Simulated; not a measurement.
**InPt3 (Yixunite): the effect of functional**

InPt3 (Yixunite):

```
Pt In
1.0
     3.98800    0.00000    0.00000
     0.00000    3.98800    0.00000
     0.00000    0.00000    3.98800
Pt In
3 1
Direct
  0.50000 0.00000 0.50000
  0.00000 0.50000 0.50000
  0.50000 0.50000 0.00000
  0.00000 0.00000 0.00000
```

Alike in all runs:

```yaml
Program: an electronic-structure code
Task: band structure
Potentials_or_basis: all-electron LAPW, scalar-relativistic
Cutoff: 241 eV (chosen from the basis error)
Basis_error_allowed: 0.002 eV/atom
k_mesh: 7 × 7 × 7
Occupations: fermi-dirac, width 0.05 eV
Spin: no spin polarisation
```

| functional | pressure (GPa) |
| --- | --- |
| PBEsol | 0.9 |
| LDA | ? |
| r2SCAN | 4.6 |

What does the run with functional LDA give?

Pressure -4.1 GPa.

Cost: 3 timed runs behind this (inputs of 4 atoms) needed 24 to 28 s of wall time each, on 2 threads of AMD EPYC 7R13 (Zen 3). The hosts were shared with other jobs. The program was a development build.
